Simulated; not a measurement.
# ScCu: strain energy, fitted

ScCu, Pm-3m, a = 3.259 Å. The structure is a COD entry; whether it is the stable form wasn't checked. The program: PBE, PAW, 420 eV, Γ-centred 14×14×14 mesh on 2 atoms, Gaussian smearing 0.10 eV; no spin polarisation. Series: equal strain along all axes, cell held, atoms fixed by symmetry; x is the strain in per cent. y is the free energy over the unstrained cell, V0 = 17.302 Å³/atom.

| x (%) | y (meV/atom) |
| --- | --- |
| -3.0 | 42.84 |
| -2.0 | 18.42 |
| -1.0 | ? |
| 0.0 | 0.00 |
| 1.0 | 4.18 |
| 2.0 | 16.19 |
| 3.0 | 35.28 |

Q: Fit y = c2 x² + c3 x³ to the other rows, turn c2 into a modulus, and predict the missing energy.

A: Least squares on the rows shown. y = 4.3376 x² − 0.13996 x³. In eV per unit strain² c2 is 43.38; the stiffness is B for this strain (E = 9/2 B V0 ε², shape held): 2 × 43.38 × 160.2 / (9 × 17.302) = 89 GPa. At x = -1.0 the fit asked for gives 4.48 meV/atom. The run gave 4.45 meV/atom, so the fit is 0.03 meV/atom too high, within the rms miss on the fitted rows (0.03 meV/atom).

Time and hardware: 7 of the runs behind this (PBE single point; inputs of 2 atoms) took 2.9 to 3.5 s of wall time each (median 3 s), on one thread (processor not recorded). The program was a development build.
